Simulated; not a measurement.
## Donors, acceptors and traps in GaN (P6_3mc)

Plane-wave DFT, PBE, scalar-relativistic PAW potentials, cutoff 420 eV, no spin-orbit coupling; collinear spin where a cell may carry moments. Host GaN (P6_3mc), Kohn–Sham gap 1.71 eV. Supercells of the given numbers of host atoms, atoms relaxed at the host's cell, one site and start each; cells this small leave errors of tenths of an eV. Charged cells carry image-charge and alignment terms; levels count from the valence band top.

```tsv
defect	host atoms	levels between neighbouring charges (eV)
Co on a Ga site (b)	48	(+1/0) 0.37, (0/-1) 1.17
Cu on a Ga site (b)	48	(+1/0) 0.07, (0/-1) 0.84
Ga interstitial, started among 3 Ga, 3 N	48	(+3/+2) 1.19, (+2/+1) 1.46, (+1/0) over the conduction bottom
Ge on a Ga site (b)	48	(+1/0) over the conduction bottom, (0/-1) over the conduction bottom
In on a Ga site (b)	48	(+1/0) under the valence top, (0/-1) over the conduction bottom
O on a N site (b)	48	(+1/0) over the conduction bottom, (0/-1) over the conduction bottom
```

**Question.** Which charge does each defect take with the Fermi level 0.1 eV inside either band edge, and what does it do to the carriers?

**Answer.** A charge q is lowest where E(q) + qE_F is least, so a level marks the Fermi energy at which two charges cost the same; where a level to a lower charge lies under the one before it, the charge between is skipped.
- Co on a Ga site (b): +1 near the valence top, -1 near the conduction bottom; amphoteric: it gives electrons in p-type and takes them in n-type material.
- Cu on a Ga site (b): 0 near the valence top, -1 near the conduction bottom; deep acceptor.
- Ga interstitial, started among 3 Ga, 3 N: +3 near the valence top, +1 near the conduction bottom; multiple donor, with at least one deep level in the gap and its highest level within 0.2 eV of the conduction band or above it (partly filled band).
- Ge on a Ga site (b): +1 near the valence top, +1 near the conduction bottom; donor with its level within 0.2 eV of the conduction band or above it (partly filled band).
- In on a Ga site (b): 0 near the valence top, 0 near the conduction bottom; neutral across this gap.
- O on a N site (b): +1 near the valence top, +1 near the conduction bottom; donor with its level within 0.2 eV of the conduction band or above it (partly filled band).

Where marked, a charge state leaves a partly filled band, of the host or of a defect level that is degenerate or spread by the small cell, so the level is doubtful. Only the charges computed compete, so others of either sign may be missing and a defect may be amphoteric. Interstitials started at symmetric sites, while split, bond-centred or paired forms often lie far lower and have other levels. A level outside the gap means that the carrier costs less in a host band than on the defect. Shallow levels can't be resolved in cells this small, and a functional that widens the gap moves the band edges away from deep levels, so a level near an edge here may be deep in the real crystal.

Cost: about 200 core-minutes for the runs cited, on Arm Neoverse V1 (shared hosts).